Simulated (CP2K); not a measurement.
# AlP (F-43m) in CP2K: notebook, part 2 of 2

CP2K 2026.2. The steps go on from the part before.

### 3 Single point, r2SCAN+D3(BJ)

Contents of alp_scf.inp:

```
&GLOBAL
  PROJECT alp_scf
  RUN_TYPE ENERGY_FORCE
  PRINT_LEVEL LOW
&END GLOBAL
&FORCE_EVAL
  METHOD QS
  STRESS_TENSOR ANALYTICAL
  &DFT
    BASIS_SET_FILE_NAME BASIS_MOLOPT_UZH
    POTENTIAL_FILE_NAME POTENTIAL_UZH
    &MGRID
      CUTOFF 675
      REL_CUTOFF 60
      NGRIDS 5
    &END MGRID
    &QS
      METHOD GPW
      EPS_DEFAULT 1.0E-10
    &END QS
    &KPOINTS
      SCHEME MONKHORST-PACK 8 8 8
      GAMMA_CENTERED T
      SYMMETRY T
      SYMMETRY_BACKEND SPGLIB
    &END KPOINTS
    &SCF
      SCF_GUESS ATOMIC
      EPS_SCF 1.0E-6
      MAX_SCF 100
      ADDED_MOS 10
      CHOLESKY OFF
      EPS_EIGVAL 1.0E-7
      &DIAGONALIZATION ON
        ALGORITHM STANDARD
      &END DIAGONALIZATION
      &MIXING ON
        METHOD BROYDEN_MIXING
        ALPHA 0.4
        BETA 1.5
        NBUFFER 8
      &END MIXING
      &SMEAR ON
        METHOD FERMI_DIRAC
        ELECTRONIC_TEMPERATURE [K] 580.226
      &END SMEAR
    &END SCF
    &XC
      &XC_FUNCTIONAL
        &MGGA_X_R2SCAN
        &END MGGA_X_R2SCAN
        &MGGA_C_R2SCAN
        &END MGGA_C_R2SCAN
      &END XC_FUNCTIONAL
      &VDW_POTENTIAL
        POTENTIAL_TYPE PAIR_POTENTIAL
        &PAIR_POTENTIAL
          TYPE DFTD3(BJ)
          REFERENCE_FUNCTIONAL r2SCAN
          PARAMETER_FILE_NAME dftd3.dat
          R_CUTOFF 20
          D3_REFERENCE_CODE T
        &END PAIR_POTENTIAL
      &END VDW_POTENTIAL
    &END XC
    &PRINT
      &KPOINTS ON
      &END KPOINTS
      &MULLIKEN ON
      &END MULLIKEN
      &MO ON
        ENERGIES T
        OCCUPATION_NUMBERS T
        &EACH
          QS_SCF 0
        &END EACH
        ADD_LAST NUMERIC
      &END MO
      &E_DENSITY_CUBE ON
        STRIDE 2
      &END E_DENSITY_CUBE
      &V_HARTREE_CUBE ON
        STRIDE 2
      &END V_HARTREE_CUBE
      &ELF_CUBE ON
        STRIDE 2
      &END ELF_CUBE
    &END PRINT
  &END DFT
  &SUBSYS
    &CELL
      ABC 3.8544390642 3.8544390643 3.8544390643
      ALPHA_BETA_GAMMA 60.0000000001 60.0000000007 60.0000000005
      PERIODIC XYZ
    &END CELL
    &COORD
      SCALED
      P   0.7500000000 0.7500000000 0.7500000000
      Al  0.0000000000 0.0000000000 0.0000000000
    &END COORD
    &KIND P
      BASIS_SET TZVP-MOLOPT-SCAN-GTH-q5
      POTENTIAL GTH-SCAN-q5
    &END KIND
    &KIND Al
      BASIS_SET TZVP-MOLOPT-SCAN-GTH-q3
      POTENTIAL GTH-SCAN-q3
    &END KIND
    &PRINT
      &ATOMIC_COORDINATES ON
      &END ATOMIC_COORDINATES
      &CELL ON
      &END CELL
    &END PRINT
  &END SUBSYS
  &PRINT
    &FORCES ON
    &END FORCES
    &STRESS_TENSOR ON
    &END STRESS_TENSOR
  &END PRINT
&END FORCE_EVAL
```

Potentials or basis: POTENTIAL_UZH P GTH-SCAN-q5, Al GTH-SCAN-q3; TZVP-MOLOPT-SCAN-GTH basis.

Run with:

```
$ OMP_NUM_THREADS=1 cp2k.psmp -i alp_scf.inp -o alp_scf.out
```

alp_scf.out:

```text

 CP2K| version string:                                       CP2K version 2026.2
 CP2K| Input file name                                               alp_scf.inp

 GLOBAL| Force Environment number                                              1
 GLOBAL| Basis set file name                                    BASIS_MOLOPT_UZH
 GLOBAL| Potential file name                                       POTENTIAL_UZH
 GLOBAL| MM Potential file name                                     MM_POTENTIAL
 GLOBAL| Coordinate file name                                      __STD_INPUT__
 GLOBAL| Method name                                                        CP2K
 GLOBAL| Project name                                                    alp_scf
 GLOBAL| Run type                                                   ENERGY_FORCE
 GLOBAL| FFT library                                                       FFTW3
[... 8 lines left out ...]
 GLOBAL| CPU model name                                                  UNKNOWN

 CELL| Volume [angstrom^3]:                                            40.491937
 CELL| Vector a [angstrom]:       3.854     0.000     0.000   |a| =     3.854439
 CELL| Vector b [angstrom]:       1.927     3.338     0.000   |b| =     3.854439
 CELL| Vector c [angstrom]:       1.927     1.113     3.147   |c| =     3.854439
 CELL| Angle (b,c), alpha [degree]:                                    60.000000
 CELL| Angle (a,c), beta  [degree]:                                    60.000000
 CELL| Angle (a,b), gamma [degree]:                                    60.000000
 CELL| Numerically orthorhombic:                                              NO
 CELL| Periodicity                                                           XYZ

 CELL_REF| Volume [angstrom^3]:                                        40.491937
 CELL_REF| Vector a [angstrom     3.854     0.000     0.000   |a| =     3.854439
 CELL_REF| Vector b [angstrom     1.927     3.338     0.000   |b| =     3.854439
 CELL_REF| Vector c [angstrom     1.927     1.113     3.147   |c| =     3.854439
 CELL_REF| Angle (b,c), alpha [degree]:                                60.000000
 CELL_REF| Angle (a,c), beta  [degree]:                                60.000000
 CELL_REF| Angle (a,b), gamma [degree]:                                60.000000
 CELL_REF| Numerically orthorhombic:                                          NO
 CELL_REF| Periodicity                                                       XYZ
[... 9 lines left out ...]
 TOTAL NUMBERS AND MAXIMUM NUMBERS

  Total number of            - Atomic kinds:                                   2
                             - Atoms:                                          2
                             - Shell sets:                                     2
                             - Shells:                                        14
                             - Primitive Cartesian functions:                  8
                             - Cartesian basis functions:                     36
                             - Spherical basis functions:                     34

  Maximum angular momentum of- Orbital basis functions:                        2
                             - Local part of the GTH pseudopotential:          0
                             - Non-local part of the GTH pseudopotential:      2

 MODULE QUICKSTEP: ATOMIC COORDINATES IN ANGSTROM

   Atom Kind Element         X             Y             Z       Z(eff)     Mass
      1    1 P    15      5.781659      3.338042      2.360352   5.0000  30.9738
      2    2 Al   13      0.000000      0.000000      0.000000   3.0000  26.9815

 SCF PARAMETERS         Density guess:                                    ATOMIC
[... 9 lines left out ...]
                        --------------------------------------------------------
                        level_shift [a.u.]:                             0.000000
                        added MOs                                        10    0
[... 71 lines left out ...]
     4 Broy./Diag. 0.40E+00     0.01910710        -8.7147952528 -1.50E-01
     5 Broy./Diag. 0.40E+00     0.00984705        -8.7145678378  2.27E-04
     6 Broy./Diag. 0.40E+00     0.00738373        -8.7209481463 -6.38E-03
     7 Broy./Diag. 0.40E+00     0.00276833        -8.7226834773 -1.74E-03
     8 Broy./Diag. 0.40E+00     0.00048251        -8.7254589696 -2.78E-03
     9 Broy./Diag. 0.40E+00     0.00025619        -8.7268311213 -1.37E-03
    10 Broy./Diag. 0.40E+00     0.00016461        -8.7266462736  1.85E-04
    11 Broy./Diag. 0.40E+00     0.00003119        -8.7266294839  1.68E-05
    12 Broy./Diag. 0.40E+00     0.00000647        -8.7266431366 -1.37E-05
    13 Broy./Diag. 0.40E+00     0.00000084        -8.7266483990 -5.26E-06

  *** SCF run converged in    13 steps ***

  Electronic density on regular grids:         -8.0000000000        0.0000000000
  Core density on regular grids:                7.9999999985       -0.0000000015
  Total charge density on r-space grids:       -0.0000000015
  Total charge density g-space grids:          -0.0000000015

  Overlap energy of the core charge distribution:               0.00000000001164
  Self energy of the core charge distribution:                -21.96894310754936
  Core Hamiltonian energy:                                      4.74585352577268
  Hartree energy:                                              11.02153288102967
  Exchange-correlation energy:                                 -2.51434834655415
  Dispersion energy:                                           -0.01074335172519
  Electronic entropic energy:                                  -0.00000000000190
  Fermi energy:                                                 0.18178715972480

  Total energy:                                                -8.72664839901661
  Total energy (extrapolated to T->0):                         -8.72664839901566

 MO| EIGENVALUES AND OCCUPATION NUMBERS FOR K POINT 1
 MO|
 MO|  Index      Eigenvalue [a.u.]        Eigenvalue [eV]             Occupation
 MO|      1              -0.248908              -6.773123               2.000000
 MO|      2              -0.040461              -1.101003               2.000000
 MO|      3               0.117023               3.184345               2.000000
 MO|      4               0.117023               3.184345               2.000000
 MO|      5               0.271865               7.397829               0.000000
 MO|      6               0.352103               9.581199               0.000000
 MO|      7               0.352103               9.581206               0.000000
 MO|      8               0.499593              13.594624               0.000000
 MO|      9               0.601122              16.357358               0.000000
 MO|     10               0.601122              16.357361               0.000000
 MO|     11               0.692858              18.853621               0.000000
 MO|     12               0.811308              22.076825               0.000000
 MO|     13               0.811309              22.076829               0.000000
[... 261 lines left out ...]
 MO|      4               0.093429               2.542340               2.000000
 MO|      5               0.310857               8.458847               0.000000
 MO|      6               0.348597               9.485803               0.000000
 MO|      7               0.404187              10.998478               0.000000
 MO|      8               0.440596              11.989227               0.000000
 MO|      9               0.570303              15.518727               0.000000
 MO|     10               0.638367              17.370862               0.000000
 MO|     11               0.733970              19.972333               0.000000
 MO|     12               0.787657              21.433226               0.000000
 MO|     13               0.872188              23.733437               0.000000
 MO|     14               0.911914              24.814443               0.000000
 MO| Sum:                                                               8.000000
 MO| E(Fermi):            0.181787 a.u.          4.946680 eV
 MO| Band gap:            0.217428 a.u.          5.916507 eV

 [... the levels of further k-points ...]

 The electron density is written in Cube    file format to the file:

 alp_scf-ELECTRON_DENSITY-1_0.cube

 !-----------------------------------------------------------------------------!
                     Mulliken Population Analysis

 #  Atom  Element  Kind  Atomic population                           Net charge
       1     P        1          5.700772                             -0.700772
       2     Al       2          2.299228                              0.700772
 # Total charge                              8.000000                 -0.000000

 !-----------------------------------------------------------------------------!

               ----- ELF is computed on the real space grid -----

 ELF is written in Cube    file format to the file:

 alp_scf-ELF_S1-1_0.cube

 ENERGY| Total FORCE_EVAL ( QS ) energy [hartree]             -8.726640335181015

 FORCES| Atomic forces [hartree/bohr]
 FORCES|   Atom     x               y               z               |f|
 FORCES|      1  1.03599086E-09  1.12828665E-08  2.80366988E-08   3.02395905E-08
 FORCES|      2 -1.14864828E-09 -1.13469787E-08 -2.80597334E-08   3.02889742E-08
 FORCES| Sum    -1.12657422E-10 -6.41122431E-11 -2.30345386E-11
 FORCES| Total atomic force                                       1.31653577E-10

 STRESS| Analytical stress tensor [bar]
 STRESS|                        x                   y                   z
 STRESS|      x       -4.95170602355E+03   3.54984392238E-03   3.27602911383E-03
 STRESS|      y        3.54984392238E-03  -4.95181353364E+03  -1.32546831689E-01
 STRESS|      z        3.27602911383E-03  -1.32546831689E-01  -4.95147392875E+03
 STRESS| 1/3 Trace                                            -4.95166449531E+03
 STRESS| Determinant                                          -1.21409768800E+11

 STRESS| Eigenvectors and eigenvalues of the analytical stress tensor [bar]
 STRESS|                        1                   2                   3
 STRESS| Eigenvalues  -4.95185926899E+03  -4.95170590950E+03  -4.95142830745E+03
 STRESS|      x          -0.028849208506      0.999559288733      0.006996533087
 STRESS|      y           0.945152550308      0.029555825726     -0.325289270976
 STRESS|      z           0.325352700642      0.002771546913      0.945588673109
```

Results:

* Free energy: -237.4640 eV
* Pressure: -0.5 GPa
* Band gap on the k mesh: 2.02 eV, indirect (least direct gap 3.94 eV)
* Mulliken charges: P -0.70; Al +0.70 e

Caveat: Mulliken charges move with the basis; the basis of atomic orbitals isn't converged, which shifts pressures, moduli and gaps.

### 4 Single point, r2SCAN+D4

alp_scf.inp, as its differences from that of step 3:

```diff
@@ -57,7 +57,5 @@
         &PAIR_POTENTIAL
-          TYPE DFTD3(BJ)
+          TYPE DFTD4
           REFERENCE_FUNCTIONAL r2SCAN
-          PARAMETER_FILE_NAME dftd3.dat
-          R_CUTOFF 20
-          D3_REFERENCE_CODE T
+          D4_CUTOFF 20
         &END PAIR_POTENTIAL
```

Run with:

```
$ OMP_NUM_THREADS=1 cp2k.psmp -i alp_scf.inp -o alp_scf.out
```

The run converged. Its results:

```
Free energy            : -237.4088 eV
Pressure               : -0.2 GPa
Band gap on the k mesh : 2.02 eV, indirect (least direct gap 3.94 eV)
Mulliken charges       : P -0.70; Al +0.70 e
```

Levels at points of the mesh, in eV from the valence-band top:
```
           k point  band 1  band 2  band 3  band 4  band 5  band 6  band 7  band 8
(0.00, 0.00, 0.00)  -12.07    0.00    0.00    0.00    3.94    4.95    4.95    4.95
(0.00, 0.00, 0.50)  -10.31   -5.77   -0.83   -0.83    3.34    5.55    5.55   10.46
(0.00, 0.50, 0.50)   -9.61   -5.54   -2.25   -2.25    2.02    3.05   12.04   12.04
```

Caveat: Mulliken charges move with the basis; the basis of atomic orbitals isn't converged, which shifts pressures, moduli and gaps.

### 5 Single point, r2SCAN+rVV10

alp_scf.inp, as its differences from that of step 4:

```diff
@@ -55,8 +55,9 @@
       &VDW_POTENTIAL
-        POTENTIAL_TYPE PAIR_POTENTIAL
-        &PAIR_POTENTIAL
-          TYPE DFTD4
-          REFERENCE_FUNCTIONAL r2SCAN
-          D4_CUTOFF 20
-        &END PAIR_POTENTIAL
+        POTENTIAL_TYPE NON_LOCAL
+        &NON_LOCAL
+          TYPE RVV10
+          PARAMETERS 11.95 0.0093
+          KERNEL_FILE_NAME rVV10_kernel_table.dat
+          CUTOFF 300
+        &END NON_LOCAL
       &END VDW_POTENTIAL
```

Run with:

```
$ OMP_NUM_THREADS=1 cp2k.psmp -i alp_scf.inp -o alp_scf.out
```

Hardware: 1 thread of Arm Neoverse V2, shared host.

It converged, with:

| Property | Result |
| --- | --- |
| Free energy | -237.0707 eV |
| Pressure | 0.4 GPa |
| Band gap on the k mesh | 1.97 eV, indirect (least direct gap 3.91 eV) |
| Mulliken charges | P -0.68; Al +0.68 e |

Levels at points of the mesh, in eV from the valence-band top:
```csv
k point,band 2,band 3,band 4,band 5,band 6,band 7
"(0.00, 0.00, 0.00)",0.00,0.00,0.00,3.91,4.94,4.94
"(0.00, 0.00, 0.50)",-5.79,-0.83,-0.83,3.32,5.53,5.53
"(0.00, 0.50, 0.50)",-5.55,-2.25,-2.25,1.97,3.03,12.02
```

Caveat: Mulliken charges move with the basis; the basis of atomic orbitals isn't converged, which shifts pressures, moduli and gaps.

### 6 Single point, r2SCAN+D3(BJ)+ATM

alp_scf.inp, as its differences from that of step 5:

```diff
@@ -55,9 +55,12 @@
       &VDW_POTENTIAL
-        POTENTIAL_TYPE NON_LOCAL
-        &NON_LOCAL
-          TYPE RVV10
-          PARAMETERS 11.95 0.0093
-          KERNEL_FILE_NAME rVV10_kernel_table.dat
-          CUTOFF 300
-        &END NON_LOCAL
+        POTENTIAL_TYPE PAIR_POTENTIAL
+        &PAIR_POTENTIAL
+          TYPE DFTD3(BJ)
+          REFERENCE_FUNCTIONAL r2SCAN
+          PARAMETER_FILE_NAME dftd3.dat
+          R_CUTOFF 20
+          CALCULATE_C9_TERM T
+          REFERENCE_C9_TERM T
+          D3_REFERENCE_CODE T
+        &END PAIR_POTENTIAL
       &END VDW_POTENTIAL
```

Potentials or basis: POTENTIAL_UZH P GTH-SCAN-q5, Al GTH-SCAN-q3; TZVP-MOLOPT-SCAN-GTH basis.

Run with:

```
$ OMP_NUM_THREADS=1 cp2k.psmp -i alp_scf.inp -o alp_scf.out
```

Hardware: 1 thread of Arm Neoverse V2, shared host.

The run converged. Its results:

| Item | Value |
| --- | --- |
| Free energy | -237.4447 eV |
| Pressure | -0.3 GPa |
| Band gap on the k mesh | 2.02 eV, indirect (least direct gap 3.94 eV) |
| Mulliken charges | P -0.70; Al +0.70 e |

Levels at points of the mesh, in eV from the valence-band top:
| k point | band 1 | band 2 | band 3 | band 4 | band 5 | band 6 | band 7 | band 8 | band 9 |
| --- | --- | --- | --- | --- | --- | --- | --- | --- | --- |
| (0.00, 0.00, 0.00) | -12.07 | 0.00 | 0.00 | 0.00 | 3.94 | 4.95 | 4.95 | 4.95 | 11.06 |
| (0.00, 0.00, 0.50) | -10.31 | -5.77 | -0.83 | -0.83 | 3.34 | 5.55 | 5.55 | 10.46 | 14.13 |
| (0.00, 0.50, 0.50) | -9.61 | -5.54 | -2.25 | -2.25 | 2.02 | 3.05 | 12.04 | 12.04 | 14.09 |

Caveat: Mulliken charges move with the basis; the basis of atomic orbitals isn't converged, which shifts pressures, moduli and gaps.

### 7 The runs side by side

```tsv
level	D3 from the s-dftd3 library (D3_REFERENCE_CODE)	cutoff radius of the dispersion sum (A)	cutoff of the non-local correlation (Ry)	gap on the mesh (eV)	pressure (GPa)
r2SCAN	-	-	-	2.02	0.7
r2SCAN+D3(BJ)	yes	20	-	2.02	-0.5
r2SCAN+D4	-	20	-	2.02	-0.2
r2SCAN+rVV10	-	-	300	1.97	0.4
r2SCAN+D3(BJ)+ATM	yes	20	-	2.02	-0.3
```

Alike in all rows: task single point; potentials or basis POTENTIAL_UZH P GTH-SCAN-q5, Al GTH-SCAN-q3; TZVP-MOLOPT-SCAN-GTH basis; no spin polarisation; cell as given; k mesh 8 × 8 × 8; smearing fermi-dirac 0.05 eV.

Caveats: the basis of atomic orbitals isn't converged, which shifts pressures, moduli and gaps.

Total energies depend on the potentials used, so only differences within one code and one set of settings carry meaning.

### 8 Comparison with measurements

Step 2. Against the measured gap of AlP, 2.505 eV (indirect; 4.2 K; a printed reference work, data compilation), the calculated 2.02 eV is off by -0.49 eV. The value is that of r2SCAN in an atomic basis (POTENTIAL_UZH P GTH-SCAN-q5, Al GTH-SCAN-q3; TZVP-MOLOPT-SCAN-GTH basis), whose error adds to the functional's, on a finite k mesh, which can miss the band edges, without temperature or zero-point motion.

Step 3. Measured gap of AlP: 2.505 eV (indirect; 4.2 K; a printed reference work, data compilation). This calculation gives 2.02 eV (-0.49 eV). The value is that of r2SCAN+D3(BJ) in an atomic basis (POTENTIAL_UZH P GTH-SCAN-q5, Al GTH-SCAN-q3; TZVP-MOLOPT-SCAN-GTH basis), whose error adds to the functional's, on a finite k mesh, which can miss the band edges, without temperature or zero-point motion.

Step 4. A measured gap of AlP is 2.505 eV (indirect; 4.2 K; a printed reference work, data compilation); the calculated 2.02 eV misses it by -0.49 eV. The value is that of r2SCAN+D4 in an atomic basis (POTENTIAL_UZH P GTH-SCAN-q5, Al GTH-SCAN-q3; TZVP-MOLOPT-SCAN-GTH basis), whose error adds to the functional's, on a finite k mesh, which can miss the band edges, without temperature or zero-point motion.

Step 5. Against the measured gap of AlP, 2.505 eV (indirect; 4.2 K; a printed reference work, data compilation), the calculated 1.97 eV is off by -0.54 eV. The value is that of r2SCAN+rVV10 in an atomic basis (POTENTIAL_UZH P GTH-SCAN-q5, Al GTH-SCAN-q3; TZVP-MOLOPT-SCAN-GTH basis), whose error adds to the functional's, on a finite k mesh, which can miss the band edges, without temperature or zero-point motion.

Step 6. Measured gap of AlP: 2.505 eV (indirect; 4.2 K; a printed reference work, data compilation). This calculation gives 2.02 eV (-0.49 eV). The value is that of r2SCAN+D3(BJ)+ATM in an atomic basis (POTENTIAL_UZH P GTH-SCAN-q5, Al GTH-SCAN-q3; TZVP-MOLOPT-SCAN-GTH basis), whose error adds to the functional's, on a finite k mesh, which can miss the band edges, without temperature or zero-point motion.
